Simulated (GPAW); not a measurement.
BaS:

```xyz
2
Lattice="0.0000 3.1938 3.1938 3.1938 0.0000 3.1938 3.1938 3.1938 0.0000" Properties=species:S:1:pos:R:3 pbc="T T T"
Ba    0.0000    0.0000    0.0000
S     3.1938    3.1938    3.1938
```

```yaml
Program: GPAW 26.7.0
Task: relaxation of cell and atoms
Functional: BLYP
Dispersion: D4
Potentials_or_basis: PAW data sets generated in the run's folder for this functional
Cutoff: 600 eV
Basis: pw
k_mesh: 7 × 7 × 7
Occupations: fermi-dirac, width 0.05 eV
Spin: no spin polarisation
```

At the start: pressure 1.2 GPa; volume 32.58 Å³/atom.

Problem. How do energy, volume and symmetry change on relaxing?

Solution. Over 3 steps the energy falls by 3.4 meV/atom and the volume is 33.44 Å³/atom (+2.7 %); space group Fm-3m (No. 225, to 0.05 Å).

Step by step:
```csv
step,energy change (eV),largest force (eV/Å),pressure (GPa),volume (Å³)
1,0.0000,0.0000,1.19,65.15
2,-0.0023,0.0000,0.95,65.49
3,-0.0068,0.0000,0.03,66.88
```

Final structure:
```
CELL_PARAMETERS angstrom
0.00001 3.22175 3.22175
3.22175 0.00001 3.22175
3.22175 3.22175 0.00001
ATOMIC_POSITIONS crystal
Ba 0.00000 0.00000 0.00000
S 0.50000 0.50000 0.50000
```

Caveat: the real-space grid changes only in steps as the cell moves.

The BLYP+D4 cell relaxation behind this (2 atoms in its input) took 78 s (wall time) on one thread of Arm Neoverse V1. The host was shared with other jobs.
